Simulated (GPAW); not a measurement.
# TePb (Fm-3m) in GPAW: further runs, part 2 of 3

GPAW 26.7.0. Earlier steps stand in the parts before.

## (3) Band structure, BP86, spin-orbit coupling, no magnetisation

run.py reads:

```python
import numpy as np
from ase import Atoms
from ase.dft.bandgap import bandgap
from ase.io import write
from ase.units import GPa
from gpaw import GPAW, PW, setup_paths
from gpaw.spinorbit import soc_eigenstates

setup_paths.insert(0, '.')

atoms = Atoms(['Pb', 'Te'],
              cell=[[0.0, 3.231, 3.231],
                    [3.231, 0.0, 3.231],
                    [3.231, 3.231, 0.0]],
              scaled_positions=[[0.0, 0.0, 0.0],
                                [0.5, 0.5, 0.5]],
              pbc=True)

calc = GPAW(mode=PW(600),
            xc='GGA_X_B88+GGA_C_P86',
            kpts={'size': (6, 6, 6), 'gamma': True},
            occupations={'name': 'fermi-dirac', 'width': 0.05},
            nbands=19,
            convergence={'density': 1e-05, 'energy': 1e-05},
            maxiter=150,
            txt='gpaw.txt')
atoms.calc = calc
energy = atoms.get_potential_energy()
forces = atoms.get_forces()
stress = atoms.get_stress()
calc.write('gs.gpw')
write('result.traj', atoms)
print(f'Energy: {energy:.6f} eV')
print('Forces (eV/A):')
print(forces.round(4))
print('Stress (GPa):', (stress / GPa).round(3))
print('Fermi level:', round(calc.get_fermi_level(), 4), 'eV')
print(f'Gap: {bandgap(calc)[0]:.4f} eV, direct: {bandgap(calc, direct=True)[0]:.4f} eV')

path = atoms.cell.bandpath('GXWKGLUWLK,UX', npoints=60, eps=1e-4)
bs_calc = calc.fixed_density(kpts=path, symmetry='off', nbands=32,
                             convergence={'bands': 'CBM+6.0', 'eigenstates': 1e-6}, txt='bands.txt')
bs = bs_calc.band_structure()
bs.write('bs.json')
print(f'Gap on the path: {bandgap(bs_calc)[0]:.4f} eV')

soc = soc_eigenstates(bs_calc, theta=90, phi=0)
np.savetxt('soc_bands.dat', soc.eigenvalues(), fmt='%.4f')
mesh = soc_eigenstates('gs.gpw', theta=90, phi=0)
np.savetxt('soc_mesh.dat', mesh.eigenvalues(), fmt='%.4f')
print('Fermi level with spin-orbit coupling:', round(mesh.fermi_level, 4), 'eV')
```

Potentials or basis: PAW data sets generated in the run's folder for this functional, pw.

On the command line:

```bash
$ gpaw-setup -f GGA_X_B88+GGA_C_P86 Pb Te
$ OMP_NUM_THREADS=1 python run.py
```

Wall time 53 s (1 thread of Intel Xeon Platinum 8488C (Sapphire Rapids), shared host); peak memory 0.31 GiB.

Results (log left out):

| Quantity | Value |
| --- | --- |
| Free energy | -7.5507 eV |
| Pressure | 2.2 GPa |
| Band gap on the k mesh | 0.19 eV, indirect (least direct gap 0.36 eV) |
| Band gap along the path | 0.13 eV, indirect (least direct gap 0.34 eV) |

Levels at the corners of the path, in eV from the valence-band top:
```tsv
point	band 17	band 18	band 19	band 20	band 21	band 22	band 23	band 24
Γ	-0.92	-0.91	-0.91	-0.91	2.23	2.24	4.90	4.90
X	-3.25	-3.25	-2.39	-2.39	3.45	3.45	4.29	4.29
W	-3.75	-3.75	-0.32	-0.32	1.45	1.45	5.28	5.28
K	-2.63	-2.63	-1.80	-1.80	2.92	2.92	4.19	4.20
Γ	-0.92	-0.91	-0.91	-0.91	2.23	2.24	4.90	4.90
L	-0.57	-0.57	-0.28	-0.28	0.15	0.15	1.41	1.41
U	-2.63	-2.63	-1.80	-1.80	2.92	2.92	4.19	4.20
W	-3.75	-3.75	-0.32	-0.32	1.45	1.45	5.28	5.28
L	-0.57	-0.57	-0.28	-0.28	0.15	0.15	1.41	1.41
K	-2.63	-2.63	-1.80	-1.80	2.92	2.92	4.19	4.20
U	-2.63	-2.63	-1.80	-1.80	2.92	2.92	4.19	4.20
X	-3.25	-3.25	-2.39	-2.39	3.45	3.45	4.29	4.29
```

Caveat: spin-orbit coupling was added after a scalar SCF, so levels and gaps hold it while energy, forces, pressure and moments don't; this program's spin-orbit splittings come out too wide for heavy elements.

## (4) Equation of state, BEEF-vdW

run.py reads:

```python
from ase.eos import EquationOfState
from ase.io import Trajectory, read
from ase.units import GPa
from gpaw import GPAW, PW

atoms = read('TePb.cif')

traj = Trajectory('eos.traj', 'w')
volumes, energies = [], []
for x in [0.94, 0.96, 0.98, 1.0, 1.02, 1.04, 1.06]:
    a = atoms.copy()
    a.set_cell(atoms.cell * x**(1 / 3), scale_atoms=True)
    calc = GPAW(mode=PW(600),
                xc={'name': 'BEEF-vdW', 'backend': 'libvdwxc'},
                kpts={'size': (6, 6, 6), 'gamma': True},
                occupations={'name': 'fermi-dirac', 'width': 0.05},
                nbands=19,
                convergence={'density': 1e-05, 'energy': 1e-05},
                maxiter=150,
                txt=f'eos-{x:.2f}.txt')
    a.calc = calc
    energies.append(a.get_potential_energy(force_consistent=True))
    volumes.append(a.get_volume())
    calc.write(f'eos-{x:.2f}.gpw')
    traj.write(a)
    print(f'{x:.2f} {volumes[-1]:10.4f} A^3 {energies[-1]:14.6f} eV', flush=True)

v0, e0, B = EquationOfState(volumes, energies, eos='birchmurnaghan').fit()
print(f'V0 = {v0:.4f} A^3, E0 = {e0:.6f} eV, B0 = {B / GPa:.2f} GPa')
```

TePb.cif reads:

```cif
data_TePb
_cell_length_a 4.56932402
_cell_length_b 4.56932402
_cell_length_c 4.56932402
_cell_angle_alpha 60.00000000
_cell_angle_beta 60.00000000
_cell_angle_gamma 60.00000000
_space_group_name_H-M_alt 'P1'
_space_group_name_Hall 'P 1'
_space_group_IT_number 1
loop_
_space_group_symop_operation_xyz
'x,y,z'
loop_
_atom_site_label
_atom_site_type_symbol
_atom_site_symmetry_multiplicity
_atom_site_Wyckoff_symbol
_atom_site_fract_x
_atom_site_fract_y
_atom_site_fract_z
_atom_site_occupancy
Pb1 Pb 1 a 0.0000000000 0.0000000000 0.0000000000 1
Te1 Te 1 a 0.5000000000 0.5000000000 0.5000000000 1
```

Potentials or basis: GPAW PAW data sets (gpaw-data 1.2.1), pw.

On the command line:

```bash
$ OMP_NUM_THREADS=1 python run.py
```

Run time: 1.7 min. Hardware: 1 thread of Intel Xeon Platinum 8488C (Sapphire Rapids), shared host; peak memory 0.42 GiB.

The run converged. Its results:

- Equilibrium volume: 36.45 Å³/atom (rough: see the caveat)
- Bulk modulus: 36 GPa (rough)

Energy against volume, from the lowest point:
```csv
volume (Å³/atom),energy (meV/atom)
31.706,88.95
32.380,62.50
33.055,41.34
33.730,24.97
34.404,12.92
35.079,4.70
35.753,0.00
```

Caveat: the minimum lies near or beyond the end of the volumes run; the PAW data sets were made with another functional, which shifts forces and pressure a little. Spin-orbit coupling is left out, which matters for the levels of Pb, Te.

## (5) Equation of state, revPBE+D3

run.py, as its differences from that of step 4:

```diff
@@ -1 +1,2 @@
+from ase.calculators.mixing import SumCalculator
 from ase.eos import EquationOfState
@@ -3,2 +4,3 @@
 from ase.units import GPa
+from dftd3.ase import DFTD3
 from gpaw import GPAW, PW
@@ -13,3 +15,3 @@
     calc = GPAW(mode=PW(600),
-                xc={'name': 'BEEF-vdW', 'backend': 'libvdwxc'},
+                xc='revPBE',
                 kpts={'size': (6, 6, 6), 'gamma': True},
@@ -20,8 +22,9 @@
                 txt=f'eos-{x:.2f}.txt')
-    a.calc = calc
-    energies.append(a.get_potential_energy(force_consistent=True))
+    a.calc = SumCalculator([calc, DFTD3(method='revpbe', damping='d3zero')])
+    energies.append(a.get_potential_energy())
     volumes.append(a.get_volume())
+    p = -a.get_stress()[:3].mean() / GPa
     calc.write(f'eos-{x:.2f}.gpw')
     traj.write(a)
-    print(f'{x:.2f} {volumes[-1]:10.4f} A^3 {energies[-1]:14.6f} eV', flush=True)
+    print(f'{x:.2f} {volumes[-1]:10.4f} A^3 {energies[-1]:14.6f} eV {p:9.3f} GPa', flush=True)
```

TePb.cif is that of step 4.

Potentials or basis: the program's PAW data sets (release 1.2.1) made for this functional, pw.

On the command line:

```bash
$ OMP_NUM_THREADS=1 python run.py
```

The program printed:

```text
__  _  _
 | _ |_)|_||  |
 |__||  | ||/\| - 26.7.0

Input parameters:
  mode=PW(ecut=600.0),
  convergence={'density': 1e-05, 'energy': 1e-05},
  kpts=MonkhorstPack(size=(6, 6, 6), gamma=True),
  maxiter=150,
  nbands=19,
  occupations=Occupations(name='fermi-dirac', width=0.05),
  xc=XC(name='revPBE')

Diagonalizing LCAO Hamiltonian
Converting LCAO to pw mode

                    Te

       Pb

Atoms  # Å, Bohr magnetons
|   | symbol |        x |        y |        z |    initial magnetic moments |
|---|--------|----------|----------|----------|-----------------------------|
| 0 |     Pb | 0.000000 | 0.000000 | 0.000000 | ( 0.0000,  0.0000,  0.0000) |
| 1 |     Te | 4.507569 | 2.602446 | 1.840207 | ( 0.0000,  0.0000,  0.0000) |

Unit cell  # Å
| periodic |        x |        y |        z |  lengths |    angles |
|----------|----------|----------|----------|----------|-----------|
|      yes | 4.507569 | 0.000000 | 0.000000 | 4.507569 | 60.000000 |
|      yes | 2.253784 | 3.903669 | 0.000000 | 4.507569 | 60.000000 |
|      yes | 2.253784 | 1.301223 | 3.680415 | 4.507569 | 60.000000 |

Number of symmetries: 48
Symmetry operations  # r_c * U_cc + t_c -> r_c
|    | kind |            matrix            |
|----|------|------------------------------|
|  0 |  σ   |  1, 0, 0,  1, 0,-1,  1,-1, 0 |
|  1 |  C2  |  1, 0, 0,  1,-1, 0,  1, 0,-1 |
|  2 |  E   |  1, 0, 0,  0, 1, 0,  0, 0, 1 |
|  3 |  σ   |  1, 0, 0,  0, 0, 1,  0, 1, 0 |
|  4 |  C4  |  1, 0,-1,  1, 0, 0,  1,-1, 0 |
|  5 |  S6  |  1, 0,-1,  1,-1, 0,  1, 0, 0 |
|  6 |  σ   |  1, 0,-1,  0, 1,-1,  0, 0,-1 |
|  7 |  C3  |  1, 0,-1,  0, 0,-1,  0, 1,-1 |
|  8 |  S6  |  1,-1, 0,  1, 0, 0,  1, 0,-1 |
|  9 |  C4  |  1,-1, 0,  1, 0,-1,  1, 0, 0 |
| 10 |  C3  |  1,-1, 0,  0,-1, 1,  0,-1, 0 |
| 11 |  σ   |  1,-1, 0,  0,-1, 0,  0,-1, 1 |
| 12 |  σ   |  0, 1, 0,  1, 0, 0,  0, 0, 1 |
| 13 |  C4  |  0, 1, 0,  0, 1,-1, -1, 1, 0 |
| 14 |  C3  |  0, 1, 0,  0, 0, 1,  1, 0, 0 |
| 15 |  S6  |  0, 1, 0, -1, 1, 0,  0, 1,-1 |
| 16 |  C2  |  0, 1,-1,  1, 0,-1,  0, 0,-1 |
| 17 |  σ   |  0, 1,-1,  0, 1, 0, -1, 1, 0 |
| 18 |  S4  |  0, 1,-1,  0, 0,-1,  1, 0,-1 |
| 19 |  C4  |  0, 1,-1, -1, 1, 0,  0, 1, 0 |
| 20 |  C3  |  0, 0, 1,  1, 0, 0,  0, 1, 0 |
| 21 |  σ   |  0, 0, 1,  0, 1, 0,  1, 0, 0 |
| 22 |  S6  |  0, 0, 1,  0,-1, 1, -1, 0, 1 |
| 23 |  C4  |  0, 0, 1, -1, 0, 1,  0,-1, 1 |
| 24 |  S4  |  0, 0,-1,  1, 0,-1,  0, 1,-1 |
| 25 |  C3  |  0, 0,-1,  0, 1,-1,  1, 0,-1 |
| 26 |  C2  |  0, 0,-1,  0,-1, 0, -1, 0, 0 |
| 27 |  S6  |  0, 0,-1, -1, 0, 0,  0,-1, 0 |
| 28 |  S4  |  0,-1, 1,  1,-1, 0,  0,-1, 0 |
[... 96 lines left out ...]
    core:    46
    charge:  0.0  # [|e|]
    compensation charges:
      type: gauss
      rc: 0.36  # [Å]
      lmax: 2
    cutoffs:
      filter: 2.09  # [Å]
      core: 3.17  # [Å]
    projectors
    | kind |    occ | energy [eV] | rcut [Å] |
    |------|--------|-------------|----------|
    |   5s |  2.000 |     -15.027 |    1.180 |
    |   5p |  4.000 |      -5.913 |    1.196 |
    |    s |        |      12.185 |    1.180 |
    |    p |        |      21.299 |    1.196 |
    |    d |        |       0.000 |    1.238 |

    Using partial waves for Te as LCAO basis

Reference energy: -752082.883393  # eV

eigensolver:
  PPCG
  Converge bands: occupied
  niter=2

density mixing:
  MSR1-Mixer
  Pratt-step length: 0.05
  Maximum mixing coefficient: 0.75
  Old densities: 10
  SVD Regularization: 0.005
  Good broyden scale: 1.0
  Trust region scale: 1.0
  Backstep threshold: 4.0
  History deletion threshold: 6.0
  Fourier metric: weight=20.0, sigma=0.015

occupation numbers:
  Fermi-Dirac:
    width: 0.0500  # eV

poisson solver:
  ecut: 4800.0  # eV

xc functional:
  name: revPBE with 2 nearest neighbor stencil

convergence criteria:
- Maximum integral of absolute [dens]ity change: 1e-05 electrons / valence electron
- Maximum [total energy] change in last 3 cyles: 1e-05 eV / valence electron
- Maximum integral of absolute [eigenst]ate change: 4e-08 eV^2 / valence electron
maximum number of iterations: 150

SCF iterations
|iter     | |      energy | eigst |  dens |
|---------|-|-------------|-------|-------|
|iter:   1| |   -7.196777 | -0.10 |       |
|iter:   2| |   -7.179449 | -1.98 | -1.37 |
|iter:   3| |   -7.106720 | -2.12 | -1.41 |
|iter:   4| |   -7.109275 | -3.70 | -2.01 |
|iter:   5| |   -7.109940 | -4.26 | -2.45 |
|iter:   6| |   -7.109957 | -5.69 | -3.29 |
|iter:   7| |   -7.109959c| -6.65 | -3.81 |
|iter:   8| |   -7.109959c| -7.75c| -4.60 |
|iter:   9| |   -7.109959c| -7.91c| -5.29c|

Converged in 9 steps
Energy contributions relative to reference atoms: (reference = -752082.883393)

Energy contributions:
  Kinetic:          25.228726
  Coulomb:         -24.705184
  Zero:              0.132575
  External:          0.000000
  Xc:               -7.766052
  Entropy:          -0.000047
  Spinorbit:         0.000000
  ----------------------------
  Free energy:      -7.109982
  Extrapolated:     -7.109959

dipole moment: (-38.077601, -21.984113, -15.545116)  # |e|*Ang

Fermi level: 6.662
Eigenvalues  # (at kpt = [0.000, 0.000, 0.000])
| band index |      eig [eV] | occ [0-2] |
|------------|---------------|-----------|
|          0 |       -10.544 |     2.000 |
|        ... |               |           |
|          2 |       -10.531 |     2.000 |
|          3 |       -10.531 |     2.000 |
|          4 |       -10.531 |     2.000 |
|          5 |        -6.038 |     2.000 |
|          6 |         0.904 |     2.000 |
|          7 |         4.762 |     2.000 |
[... 9 lines left out ...]
|         17 |        14.169 |     0.000 |
|         18 |        14.343 |     0.000 |

Gap: 0.638 eV
Transition (v -> c):
  (s=0, k=15, n=9, [0.50, 0.50, 0.50]) -> (s=0, k=15, n=10, [0.50, 0.50, 0.50])
No difference between direct/indirect transitions

Stress tensor  # eV/Ang^3
|         x |         y |         z |
|-----------|-----------|-----------|
| -0.031945 |  0.000000 |  0.000000 |
|  0.000000 | -0.031945 | -0.000000 |
|  0.000000 |  0.000000 | -0.031945 |

# Writing to eos-0.96.gpw (mode='')
```

eos-0.94.txt:

```text
SCF iterations
|iter     | |      energy | eigst |  dens |
|---------|-|-------------|-------|-------|
|iter:   1| |   -7.140556 | -0.09 |       |
|iter:   2| |   -7.125328 | -1.98 | -1.38 |
|iter:   3| |   -7.058542 | -2.15 | -1.42 |
|iter:   4| |   -7.060930 | -3.69 | -2.03 |
|iter:   5| |   -7.061533 | -4.26 | -2.47 |
[... 43 lines left out ...]
|         17 |        14.542 |     0.000 |
|         18 |        14.637 |     0.000 |

Gap: 0.582 eV
Transition (v -> c):
  (s=0, k=15, n=9, [0.50, 0.50, 0.50]) -> (s=0, k=15, n=10, [0.50, 0.50, 0.50])
No difference between direct/indirect transitions

Stress tensor  # eV/Ang^3
|         x |         y |         z |
|-----------|-----------|-----------|
| -0.039834 |  0.000000 |  0.000000 |
|  0.000000 | -0.039834 |  0.000000 |
|  0.000000 |  0.000000 | -0.039834 |

# Writing to eos-0.94.gpw (mode='')
```

Run time: 80 s. Hardware: 1 thread of Intel Xeon Platinum 8488C (Sapphire Rapids), shared host; peak memory 0.29 GiB.

Results:

```
Equilibrium volume                      : 34.73 Å³/atom
Bulk modulus                            : 36 GPa
Pressure derivative of the bulk modulus : 7.2 (rough: it moves with the points fitted)
```

Energy against volume, from the lowest point:
```tsv
volume (Å³/atom)	energy (meV/atom)
31.706	37.42
32.380	21.29
33.055	10.03
33.730	3.10
34.404	0.00
35.079	0.19
35.753	2.77
```

(Part 2 of 3 ends here.)
